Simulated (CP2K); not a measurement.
# HgS under changes of volume

One of the cells (25.047 Å³/atom); the others are scaled copies at fixed shape and fractional positions:

```
CELL_PARAMETERS angstrom
4.13778 0.00000 0.00000
2.06889 3.58342 0.00000
2.06889 1.19447 3.37848
ATOMIC_POSITIONS crystal
Hg 0.00000 0.00000 0.00000
S 0.75000 0.75000 0.75000
```

Measurements of this composition are mostly on another form, of space group No. 152.

- Program: CP2K 2026.2
- Functional: PBE
- Potentials or basis: GTH_POTENTIALS Hg GTH-PBE-q12, S GTH-PBE-q6; TZV2P-MOLOPT-SR-GTH, TZV2P-MOLOPT-GTH basis
- Density cutoff: 6123 eV
- k mesh: 8 × 8 × 8
- Occupations: fermi-dirac, width 0.01 eV
- Spin: no spin polarisation

```tsv
volume (Å³/atom)	energy over the lowest point (meV/atom)	pressure (GPa)
23.544	98.02	10.2
24.045	69.18	8.3
24.546	?	?
25.047	28.13	5.0
25.548	14.77	3.6
26.049	5.54	2.3
26.550	0.00	1.2
```

**Question.** What does the run at 24.546 Å³/atom give?

**Answer.** Energy over the lowest point 46.09 meV/atom; pressure 6.5 GPa.

Worked out: A Birch-Murnaghan fit of order 3 (a polynomial in V^(-2/3)) to the other rows has its minimum at 27.17 Å³/atom, just outside them, with B0 = V·E''(V) = 50 GPa and B' = 4.9. It gives 46.09 meV/atom at 24.546 Å³/atom, against the run's 46.09, and -dE/dV = 6.5 GPa, against 6.5.

Energies are extrapolated to zero smearing.

Caveats: the basis of atomic orbitals isn't converged, which shifts pressures, moduli and gaps.

Cost: 7 timed runs behind this (PBE single point; inputs of 2 atoms) took 23 to 32 s of wall time each (median 25 s), on 2 threads of Arm Neoverse V1. Launch command: `OMP_NUM_THREADS=2 cp2k.psmp -i hgs_eos.inp -o hgs_eos.out`. The hosts were shared with other jobs, which can slow a run.
